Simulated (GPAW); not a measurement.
Runs of GPAW 26.7.0 on SiC (Moissanite). The structure is hexagonal, space group P6_3mc (No. 186). The conventional cell has a = 3.076 Å, b = 3.076 Å, c = 5.048 Å, α = 90.00°, β = 90.00°, γ = 120.00°. Si (site symmetry 3m) has 4 C at 1.87 to 1.94 Å as nearest neighbours. C (site symmetry 3m) has 4 Si at 1.87 to 1.94 Å as nearest neighbours. 

| task | level | cell | k mesh | optimizer | fmax | max steps | convergence | gap on the mesh (eV) | pressure (GPa) | relaxed volume (Å³/atom) | largest force (eV/Å) |
| --- | --- | --- | --- | --- | --- | --- | --- | --- | --- | --- | --- |
| relaxation of cell and atoms | PBEsol | relaxed | 7 × 7 × 4 | BFGS | 0.02 eV/Å | 60 | density=1e-05 forces=0.0001 | 2.45 | 0.0 | (b) | 0.02 |
| relaxation of cell and atoms | PBEsol+D3(BJ) | relaxed | 7 × 7 × 4 | BFGS | 0.02 eV/Å | 60 | density=1e-05 forces=0.0001 | 2.42 | 0.0 | 10.22 | 0.01 |
| relaxation of cell and atoms | PBEsol+D3(BJ)+ATM | relaxed | 7 × 7 × 4 | BFGS | 0.02 eV/Å | 60 | density=1e-05 forces=0.0001 | 2.42 | 0.0 | 10.25 | 0.01 |
| relaxation of cell and atoms | PBEsol+D3 | relaxed | 7 × 7 × 4 | BFGS | 0.02 eV/Å | 60 | density=1e-05 forces=0.0001 | (a) | 0.0 | 10.32 | 0.01 |

Alike in all rows: potentials or basis PAW data sets generated in the run's folder for this functional, pw; no spin polarisation; cutoff (eV) 800; smearing fermi-dirac 0.05 eV.

Q: Estimate the missing entries.

A: (a) 2.43; (b) 10.39.

Caveats: the real-space grid changes only in steps as the cell moves; an odd mesh through Γ misses points on the zone boundary, where band edges often lie.

Cost: 4 timed runs behind this (inputs of 4 atoms) took 2.1 to 2.7 min of wall time each, on one thread of Intel Xeon Platinum 8488C (Sapphire Rapids). Among them: PBEsol+D3 cell relaxation, 2.1 min; PBEsol+D3(BJ) cell relaxation, 2.4 min; PBEsol cell relaxation, 2.4 min. This isn't a like-for-like benchmark. The hosts were shared with other jobs, which can slow a run.
